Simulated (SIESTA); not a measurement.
**CdTe in SIESTA: convergence with k mesh**

Input of the first run (k mesh 2 × 2 × 1); the others differ in this setting and in those tied to it:

The input CdTe.fdf:

```
SystemName                      CdTe
SystemLabel                     CdTe
NumberOfSpecies                 2
NumberOfAtoms                   4
%block ChemicalSpeciesLabel
  1  52 Te
  2  48 Cd
%endblock ChemicalSpeciesLabel

LatticeConstant                 1.0 Ang
%block LatticeVectors
     4.6332671542     0.0000000000     0.0000000000
    -2.3166335771     4.0125270580     0.0000000000
     0.0000000000     0.0000000000     7.6024321800
%endblock LatticeVectors
AtomicCoordinatesFormat         Fractional
%block AtomicCoordinatesAndAtomicSpecies
     0.6606240000     0.3336210000     0.8712830000  1  Te
     0.3331710000     0.6655940000     0.3752490000  1  Te
     0.6724650000     0.3236870000     0.5030890000  2  Cd
     0.3334420000     0.6746560000    -0.0011610000  2  Cd
%endblock AtomicCoordinatesAndAtomicSpecies

%block kgrid.MonkhorstPack
    2   0   0  0.0
    0   2   0  0.0
    0   0   1  0.0
%endblock kgrid.MonkhorstPack
XC.Functional                   GGA
XC.Authors                      PBEsol
PAO.BasisSize                   DZP
PAO.EnergyShift                 0.002 Ry
Mesh.Cutoff                     800 Ry
OccupationFunction              FD
ElectronicTemperature           0.05 eV
MaxSCFIterations                120
SCF.MustConverge                false
SCF.Mixer.Method                Pulay
SCF.Mixer.Weight                0.25
SCF.Mixer.History               8
SCF.DM.Tolerance                5.0e-05
SCF.H.Tolerance                 1.0e-03 eV
WriteForces                     true
Charge.Mulliken                 end
```

Potentials or basis: PseudoDojo 0.4 standard (PBEsol files), DZP (energy shift 0.002 Ry).

Command:

```bash
$ siesta < CdTe.fdf > CdTe.out 2>&1
```

The cell isn't the ideal one: atoms moved at random, drawn with an rms of 0.05 Å.

The cell comes from a database or a generator and needn't be the stable form of this composition.

Hardware: 1 thread of Arm Neoverse V1 (shared host).

```
   k mesh  energy less the tightest run, at zero smearing (meV/atom)  pressure (GPa)  largest force (eV/Å)  gap on the mesh (eV)  SCF cycles  CPU time (s)  peak memory (GiB)
2 × 2 × 1                                                     271.43            0.03                 0.336                 0.707          10            54               0.44
3 × 3 × 2                                                      59.71           -0.80                 0.280                 0.765          11            57               0.44
4 × 4 × 2                                                      14.80           -1.06                 0.306                 0.783          10            55               0.44
5 × 5 × 3                                                       4.72           -1.10                 0.314                 0.787          10            56               0.44
6 × 6 × 3                                                       1.94           -1.12                 0.317                 0.790          10            58               0.44
7 × 7 × 4                                                       0.45           -1.12                 0.318                 0.791          10            60               0.44
9 × 9 × 5                                                       0.00           -1.12                 0.318                 0.791          10            65               0.44
```

Against the tightest run, the energy stays within 1 meV/atom from 7 × 7 × 4 on; the pressure stays within 0.1 GPa from 4 × 4 × 2 on; the largest force stays within 0.005 eV/Å from 5 × 5 × 3 on; the gap on the mesh stays within 0.01 eV from 4 × 4 × 2 on. Meshes of other sizes hit other points, so gaps and Fermi surfaces needn't settle smoothly. The tightest run that finished is the yardstick and may itself not be fully converged.

Caveat, for the tightest run too: semicore shells carry a single zeta, which can move pressures by several GPa and volumes by a few percent; spin-orbit coupling is left out, which moves the levels of the heavy elements; an odd mesh through Γ misses points on the zone boundary, where band edges often lie; the basis of atomic orbitals isn't converged, which shifts pressures, moduli and gaps.
